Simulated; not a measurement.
ZrO₂: frozen normal mode

The calculation used DFT r2SCAN, scalar-relativistic, plane waves, PAW. Settings: plane waves to 500 eV, k-mesh 8×8×8 (Γ-centred), Gaussian smearing 0.05 eV. No spin polarisation. Energies are free energies at this smearing, counted from the undisturbed cell; pressure is positive in compression.

Reference structure (as given, not relaxed at this level; it stands at 3.0 GPa; this fluorite-type form isn't the usual structure):

```xyz
3
Lattice="0.0000 2.5350 2.5350 2.5350 0.0000 2.5350 2.5350 2.5350 0.0000" Properties=species:S:1:pos:R:3 pbc="T T T"
Zr    0.0000    0.0000    0.0000
O     1.2675    1.2675    1.2675
O     3.8025    3.8025    3.8025
```

A zone-centre mode of this cell is frozen in: each atom moves by x times its row below, so x is the largest displacement.
```
atom ux uy uz
 Zr1  0.000  0.000  -0.351
  O2  0.000  0.000   1.000
  O3  0.000  0.000   1.000
```

| x (Å) | ΔE (meV/cell) | force along the mode (eV/Å) | pressure (GPa) | gap on the mesh (eV) |
| --- | --- | --- | --- | --- |
| -0.1200 | 82.0 | 1.48 | ? | ? |
| -0.0600 | 19.2 | 0.65 | 3.7 | 3.90 |
| 0.0000 | 0.0 | 0.00 | 3.0 | 3.92 |
| 0.0150 | 1.2 | -0.16 | 3.1 | 3.92 |
| 0.0300 | 4.7 | -0.32 | 3.2 | 3.92 |
| 0.0450 | 10.7 | -0.48 | 3.4 | 3.91 |
| 0.0750 | 30.4 | -0.84 | 4.2 | 3.89 |
| 0.0900 | 44.4 | ? | ? | 3.88 |
| 0.1050 | 61.6 | -1.25 | 5.3 | 3.87 |

By symmetry 0.1200 repeats -0.1200, -0.0900 repeats 0.0900, 0.0600 repeats -0.0600, -0.0300 repeats 0.0300 in energy, with the opposite slope along the path.

Task: Give the withheld values.

Result: pressure (GPa) at x (Å) = -0.1200: 6.0; gap on the mesh (eV) at x (Å) = -0.1200: 3.85; force along the mode (eV/Å) at x (Å) = 0.0900: -1.04; pressure (GPa) at x (Å) = 0.0900: 4.7.

Timing: 9 of the runs behind this (r2SCAN single point; inputs of 3 atoms) needed 4.2 to 6.6 s of wall time each (median 4.3 s), on 1 to 2 threads of Arm Neoverse V1 or Intel Xeon at 2.5 GHz (Skylake/Cascade Lake). Launch command of the longest: `dft run input.yaml --threads 1 --pin off --max-ram 2560MiB --backend cpu --events-out ev --progress --plain --runs-dir out`. The hosts were shared with other jobs. The program was a development build.
